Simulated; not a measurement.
An input and the part of its output that reports the observables at the nuclei.

The cell is a computed structure from the Materials Project (it need not be an observed phase).

```yaml
crystal:
  lattice:
    - [6.074245, -4.148557, 0.0]
    - [6.074245, 4.148557, 0.0]
    - [-4.238076, 0.0, 6.683575]
  atoms:
    - { symbol: Ce, position: [0.034906, 0.965094, 0.75] }
    - { symbol: Ce, position: [0.965094, 0.034906, 0.25] }
    - { symbol: W, position: [0.506494, 0.061104, 0.731708] }
    - { symbol: W, position: [0.061104, 0.506494, 0.231708] }
    - { symbol: W, position: [0.938896, 0.493506, 0.768292] }
    - { symbol: W, position: [0.493506, 0.938896, 0.268292] }
    - { symbol: O, position: [0.409514, 0.326104, 0.824719] }
    - { symbol: O, position: [0.780405, 0.021817, 0.915066] }
    - { symbol: O, position: [0.050553, 0.639664, 0.714027] }
    - { symbol: O, position: [0.676028, 0.012219, 0.559307] }
    - { symbol: O, position: [0.326104, 0.409514, 0.324719] }
    - { symbol: O, position: [0.021817, 0.780405, 0.415066] }
    - { symbol: O, position: [0.639664, 0.050553, 0.214027] }
    - { symbol: O, position: [0.012219, 0.676028, 0.059307] }
    - { symbol: O, position: [0.987781, 0.323972, 0.940693] }
    - { symbol: O, position: [0.360336, 0.949447, 0.785973] }
    - { symbol: O, position: [0.978183, 0.219595, 0.584934] }
    - { symbol: O, position: [0.673896, 0.590486, 0.675281] }
    - { symbol: O, position: [0.323972, 0.987781, 0.440693] }
    - { symbol: O, position: [0.949447, 0.360336, 0.285973] }
    - { symbol: O, position: [0.219595, 0.978183, 0.084934] }
    - { symbol: O, position: [0.590486, 0.673896, 0.175281] }
kpoints:
  mp_grid: { grid: [3, 3, 3] }
scf:
  occupations: { method: fermi_dirac, width: 0.02 }
hamiltonian:
  xc: pbe
  pseudopotentials: { kind: paw }
output:
  forces: true
  stress: true
  populations: true
  efg: { quadrupole_moments_barn: { O: -0.02558 }, contact_densities: true }
```

```sh
dft run input.yaml --threads 1 --pin off --max-ram 2560MiB --backend cpu --events-out ev --progress --plain --runs-dir out
```

Of the output, the block on the nuclei alone is shown; the set-up, the SCF iterations, energies, forces and stress are cut. One atom of each set with nearly equal values is shown.

```
--- PAW observables at the nuclei: V_zz in 10²¹ V/m², potentials from the cell's mean, atoms counted from 1 ---
  atom   1  Ce V_zz =    -6.708696   η = 0.2832   by run symmetry: allowed
            electrostatic potential = -10128.530182 V   contact ρ = 2443435.539054 e/Å³
  atom   3  W  V_zz =   +26.696445   η = 0.9013   by run symmetry: allowed
            electrostatic potential = -14799.814194 V   contact ρ = 8822146.891316 e/Å³
  atom   7  O  V_zz =    +1.180228   η = 0.8384   by run symmetry: allowed   C_q = -0.7300 MHz
            electrostatic potential = -623.078854 V   contact ρ = 2161.515205 e/Å³
  atom   8  O  V_zz =    -3.385764   η = 0.8983   by run symmetry: allowed   C_q = +2.0942 MHz
            electrostatic potential = -623.059250 V   contact ρ = 2158.231165 e/Å³
  atom   9  O  V_zz =    -3.428294   η = 0.1586   by run symmetry: allowed   C_q = +2.1205 MHz
            electrostatic potential = -623.109781 V   contact ρ = 2159.152157 e/Å³
  atom  10  O  V_zz =    -3.357502   η = 0.9054   by run symmetry: allowed   C_q = +2.0767 MHz
            electrostatic potential = -622.889655 V   contact ρ = 2157.604694 e/Å³
```

Hardware: 1 thread of AMD EPYC 7R43 64-Core Processor (Zen 3) (x86_64; 48 cores open to the job, memory cap 2.5 GiB, no GPU), a shared host with a load of 0.6 a core. Wall time 62 s, CPU time 62 s, peak memory 0.9 GiB.

At this cell the principal stresses reach 5 GPa in size with PBE, which can matter for small gradients. The largest force is 1.5 eV/Å, so the atoms aren't at the calculated equilibrium and relaxing them would move these values. Without spin–orbit coupling the gradients at and beside Ce and W can be off by some per cent, at some sites by more.
